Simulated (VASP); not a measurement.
The system is Na3Bi.

```
Bi Na
1.0
     5.44800    0.00000    0.00000
    -2.72400    4.71811    0.00000
     0.00000    0.00000    9.65500
Bi Na
2 6
Direct
  0.66667 0.33333 0.75000
  0.33333 0.66667 0.25000
  0.66667 0.33333 0.41700
  0.33333 0.66667 0.91700
  0.66667 0.33333 0.08300
  0.33333 0.66667 0.58300
  0.00000 0.00000 0.75000
  0.00000 0.00000 0.25000
```

```yaml
Program: VASP 6.6.1
Task: relaxation of cell and atoms
Functional: revPBE
Potentials_or_basis: VASP PAW PBE potentials, release 64 (Bi_d, Na_pv)
Cutoff: 600 eV
k_mesh: 5 × 5 × 3
Occupations: fermi-dirac, width 0.05 eV
Spin: no spin polarisation
```

At the start: pressure 1.2 GPa; volume 31.02 Å³/atom.

Where does the relaxation end?

Over 7 steps the energy falls by 7.3 meV/atom and the volume is 33.14 Å³/atom (+6.8 %); space group P6_3/mmc (No. 194, to 0.05 Å).

Step by step:
```
step  energy change (eV)  largest force (eV/Å)  pressure (GPa)  volume (Å³)
   1              0.0000                0.0115            1.16       248.17
   2             -0.0436                0.0170            0.54       256.35
   3             -0.0576                0.0207            0.07       263.49
   4             -0.0580                0.0211            0.01       264.71
   5             -0.0580                0.0214            0.00       265.05
   6             -0.0582                0.0177           -0.01       265.07
   7             -0.0584                0.0087            0.00       265.10
```

Final structure:
```
CELL_PARAMETERS angstrom
5.55875 0.00000 0.00000
-2.77937 4.81402 0.00000
0.00000 0.00000 9.90680
ATOMIC_POSITIONS crystal
Bi 0.66667 0.33333 0.75000
Bi 0.33333 0.66667 0.25000
Na 0.66667 0.33333 0.41757
Na 0.33333 0.66667 0.91757
Na 0.66667 0.33333 0.08243
Na 0.33333 0.66667 0.58243
Na 0.00000 0.00000 0.75000
Na 0.00000 0.00000 0.25000
```

Caveat: the PAW data sets were made with another functional, which shifts forces and pressure a little.

The revPBE cell relaxation behind this (8 atoms in its input) took 8.2 min of wall time on one MPI rank of Intel Xeon Platinum 8259CL (Skylake/Cascade Lake). The command was `mpirun -np 1 vasp_std > vasp.out`. The host was shared, so the time is rough.
